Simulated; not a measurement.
Runs of the program on TlCu2S2 (Thalcusite). It takes space group I4/mmm (No. 139, tetragonal). The conventional cell has a = 3.777 Å, b = 3.777 Å, c = 13.379 Å, α = 90.00°, β = 90.00°, γ = 90.00°. Tl (site symmetry 4/mmm) has 8 S at 3.26 Å as nearest neighbours. Cu (site symmetry -4m2) is surrounded by 4 S at 2.39 Å and 4 Cu at 2.67 Å. S (site symmetry 4mm) is surrounded by 4 Cu at 2.39 Å.

```tsv
level	U	hubbard projectors	double counting	gap on the mesh (eV)	pressure (GPa)	largest force (eV/Å)
LDA	-	-	-	none	(a)	(d)
LDA+U	Cu d U = 1 eV	ortho-atomic (the default)	fll (the default)	none	(c)	1.07
LDA+U	Cu d U = 4 eV	ortho-atomic (the default)	fll (the default)	none	-6.8	0.87
LDA+U	Cu d U = 5 eV	ortho-atomic (the default)	fll (the default)	none	-6.6	0.80
LDA+U	Cu d U = 3 eV	ortho-atomic (the default)	fll (the default)	none	-7.0	0.94
LDA+U	Cu d U = 8 eV	ortho-atomic (the default)	fll (the default)	none	-5.8	0.58
LDA+U	Cu d U = 6 eV	ortho-atomic (the default)	fll (the default)	none	-6.3	0.72
LDA+U	Cu d U = 2 eV	ortho-atomic (the default)	fll (the default)	none	-7.2	(b)
```

Alike in all rows: task band structure; potentials or basis built-in PAW; no spin polarisation; cell as given; k mesh 10 × 10 × 10; cutoff (eV) 420; smearing fermi-dirac 0.05 eV.

Question: Estimate the missing entries.

Answer: (a) -7.5; (b) 1.01; (c) -7.4; (d) 1.13.

Caveats: spin-orbit coupling is left out, which moves the levels of the heavy elements; the run has no spin polarisation; the PAW data sets come from PBE, with cores solved anew for the run's functional, which leaves a small shift of forces and pressure; U without spin polarisation on a metal has little footing (some runs); forces of over 1 eV/Å show positions far from the minimum, so gaps and moduli don't describe the material at rest (some runs).

A k mesh can miss the band edges, and the runs leave out spin-orbit coupling on Tl.

A gap of «none» marks a metal or a gap under the smearing width.

Wall time of the runs with 5 atoms in the input: LDA band structure, 46 s; LDA+U band structure (7 runs), 45 to 56 s each. They ran on 2 threads of Arm Neoverse N1. Launch command: `dft run input.yaml --threads 2 --pin off --max-ram 5632MiB --backend cpu --events-out ev --progress --plain --runs-dir out`. Each time covers all that its run computed. The hosts were shared, and the program was a development build.
